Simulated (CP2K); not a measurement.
Wanted: the native input for a CP2K 2026.2 run.

```
Task                                : single point
Functional                          : PBE
Potentials or basis                 : POTENTIAL_UZH As GTH-PBE-q5, Ga GTH-PBE-q13; TZVP-MOLOPT-PBE-GTH basis
Density cutoff                      : 6123 eV
k mesh                              : 8 × 8 × 8
Occupations                         : fermi-dirac, width 0.05 eV
Spin                                : no spin polarisation
SCF solver                          : diagonalisation with k points
Quickstep method                    : GPW
EPS_DEFAULT                         : 1.0E-9
EPS_SCF                             : 1.0E-6
MAX_SCF                             : 100
SCF_GUESS                           : ATOMIC
k points reduced by the point group : yes
Mesh centred on Gamma               : yes
CHOLESKY                            : OFF
EPS_EIGVAL                          : 1.0E-7
MIXING METHOD                       : BROYDEN_MIXING
MIXING ALPHA                        : 0.4
NBUFFER                             : 8
NGRIDS                              : 5
Basis sets                          : As TZVP-MOLOPT-PBE-GTH-q5, Ga TZVP-MOLOPT-PBE-GTH-q13
Potentials                          : As GTH-PBE-q5 of POTENTIAL_UZH, Ga GTH-PBE-q13 of POTENTIAL_UZH
ADDED_MOS                           : [10]
REL_CUTOFF (Ry)                     : 60 Ry
MIXING BETA (1/bohr)                : 1.5 1/bohr
CUTOFF of the grids                 : 450 Ry
```

GaAs:

```xyz
2
Lattice="3.9978 0.0000 0.0000 1.9989 3.4622 0.0000 1.9989 1.1541 3.1989" Properties=species:S:1:pos:R:3 pbc="T T T"
As    5.9967    3.4622    2.3992
Ga    0.0000    0.0000    0.0000
```

The cell isn't the ideal one: strain_c = -0.02.

The input as run:

gaas_scf.inp

```
&GLOBAL
  PROJECT gaas_scf
  RUN_TYPE ENERGY_FORCE
  PRINT_LEVEL LOW
&END GLOBAL
&FORCE_EVAL
  METHOD QS
  STRESS_TENSOR ANALYTICAL
  &DFT
    BASIS_SET_FILE_NAME BASIS_MOLOPT_UZH
    POTENTIAL_FILE_NAME POTENTIAL_UZH
    &MGRID
      CUTOFF 450
      REL_CUTOFF 60
      NGRIDS 5
    &END MGRID
    &QS
      METHOD GPW
      EPS_DEFAULT 1.0E-9
    &END QS
    &KPOINTS
      SCHEME MONKHORST-PACK 8 8 8
      GAMMA_CENTERED T
      SYMMETRY T
      SYMMETRY_BACKEND SPGLIB
    &END KPOINTS
    &SCF
      SCF_GUESS ATOMIC
      EPS_SCF 1.0E-6
      MAX_SCF 100
      ADDED_MOS 10
      CHOLESKY OFF
      EPS_EIGVAL 1.0E-7
      &DIAGONALIZATION ON
        ALGORITHM STANDARD
      &END DIAGONALIZATION
      &MIXING ON
        METHOD BROYDEN_MIXING
        ALPHA 0.4
        BETA 1.5
        NBUFFER 8
      &END MIXING
      &SMEAR ON
        METHOD FERMI_DIRAC
        ELECTRONIC_TEMPERATURE [K] 580.226
      &END SMEAR
    &END SCF
    &XC
      &XC_FUNCTIONAL
        &GGA_X_PBE
        &END GGA_X_PBE
        &GGA_C_PBE
        &END GGA_C_PBE
      &END XC_FUNCTIONAL
    &END XC
    &PRINT
      &KPOINTS ON
      &END KPOINTS
      &MULLIKEN ON
      &END MULLIKEN
      &MO ON
        ENERGIES T
        OCCUPATION_NUMBERS T
        &EACH
          QS_SCF 0
        &END EACH
        ADD_LAST NUMERIC
      &END MO
    &END PRINT
  &END DFT
  &SUBSYS
    &CELL
      A 3.9977696088 0.0000000000 0.0000000000
      B 1.9988848044 3.4621700397 0.0000000000
      C 1.9988848044 1.1540566799 3.1988819126
      PERIODIC XYZ
    &END CELL
    &COORD
      SCALED
      As  0.7500000000 0.7500000000 0.7500000000
      Ga  0.0000000000 0.0000000000 0.0000000000
    &END COORD
    &KIND As
      BASIS_SET TZVP-MOLOPT-PBE-GTH-q5
      POTENTIAL GTH-PBE-q5
    &END KIND
    &KIND Ga
      BASIS_SET TZVP-MOLOPT-PBE-GTH-q13
      POTENTIAL GTH-PBE-q13
    &END KIND
    &PRINT
      &ATOMIC_COORDINATES ON
      &END ATOMIC_COORDINATES
      &CELL ON
      &END CELL
      &SYMMETRY ON
      &END SYMMETRY
    &END PRINT
  &END SUBSYS
  &PRINT
    &FORCES ON
    &END FORCES
    &STRESS_TENSOR ON
    &END STRESS_TENSOR
  &END PRINT
&END FORCE_EVAL
```

Potentials or basis: POTENTIAL_UZH As GTH-PBE-q5, Ga GTH-PBE-q13; TZVP-MOLOPT-PBE-GTH basis.

Run with:

```bash
$ OMP_NUM_THREADS=1 cp2k.psmp -i gaas_scf.inp -o gaas_scf.out
```

Results of the run:

```
Pressure               : 5.7 GPa
Largest force          : 0.223 eV/Å
Band gap on the k mesh : 0.59 eV, direct
Mulliken charges       : As +0.37; Ga -0.37 e
```

Caveat: Mulliken charges move with the basis; the basis of atomic orbitals isn't converged, which shifts pressures, moduli and gaps.

Run time: 41 s on 1 thread of Arm Neoverse V2, on a shared host, peak memory 0.3 GiB.
